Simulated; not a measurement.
**AlH3: a ladder of calculations**

Cell of run 1: a computed structure from the Materials Project (it need not be an observed phase), atoms as given.

Space group Cmcm (No. 63); a = 6.4679, b = 11.0329, c = 6.5396 Å.

| site | Wyckoff | site symmetry | x | y | z |
| --- | --- | --- | --- | --- | --- |
| Al1 | 8d | -1 | 0.2500 | 0.7500 | 0.0000 |
| Al3 | 4b | 2/m.. | 0.5000 | 0.0000 | 0.0000 |
| H7 | 16h | 1 | 0.3092 | 0.1023 | 0.0504 |
| H9 | 8f | m.. | 0.5000 | 0.7144 | 0.0563 |
| H10 | 4c | m2m | 0.5000 | 0.9561 | 0.2500 |
| H11 | 8g | ..m | 0.2929 | 0.2863 | 0.2500 |

One atom of each set is listed; the run and its k-mesh use a cell of 24 atoms with edges of 6.39, 6.39, 6.54 Å.

Relaxed positions (PBE, cell held):

Al1 (0.2500, 0.7500, 0.0000)
Al3 (0.5000, 0.0000, 0.0000)
H7 (0.3071, 0.1015, 0.0546)
H9 (0.5000, 0.7132, 0.0601)
H10 (0.5000, 0.9525, 0.2500)
H11 (0.2969, 0.2887, 0.2500)

All runs are DFT with the program (plane waves and PAW, scalar-relativistic unless spin–orbit coupling is named, Γ-centred meshes, Fermi–Dirac smearing where given) in this cell.

Run 1: PBE, atoms as given; 420 eV, 5×5×5 k-points, smearing 0.02 eV.
Run 2: PBE, atoms relaxed; 420 eV, 5×5×5 k-points, smearing 0.02 eV.
Run 3: r2SCAN, at the relaxed atoms; 500 eV, 5×5×5 k-points, smearing 0.02 eV.

```
run  Al3 V_zz (η)  H7 V_zz (η)  H10 V_zz (η)  H11 V_zz (η)
  1   0.13 (0.14)  1.30 (0.17)   1.39 (0.12)   1.39 (0.11)
  2             ?            ?             ?             ?
  3   0.19 (0.61)  1.25 (0.18)   1.33 (0.13)   1.33 (0.11)
```

V_zz in 10²¹ V/m²; 4 of the 6 sets of like atoms are followed.

(1) Estimate the row of run 2.

Results:

(1) Al3: 0.19 (0.71); H7: 1.24 (0.19); H10: 1.31 (0.13); H11: 1.31 (0.12). It lies nearest to run 3, from whose tensors on these sites it differs by 0.02 at most (largest principal value of the difference). Taken one at a time, the positions of the atoms (as given or relaxed) move the tensors on these sites by up to 0.08 (largest principal value of the change, on Al3), the functional (r2SCAN with its higher cutoff) by 0.02.

With these PAW files V_zz is typically within 2 to 3 % of all-electron values, but misses above 10 % occur on Al.

Time and hardware: 3 timed runs behind this (inputs of 24 atoms) needed 21 to 49 s of wall time each, on one thread of Arm Neoverse V1. Launch command: `dft run input.yaml --threads 1 --pin off --max-ram 2560MiB --backend cpu --events-out ev --progress --plain --runs-dir out`. The hosts were shared with other jobs. The program was a development build.
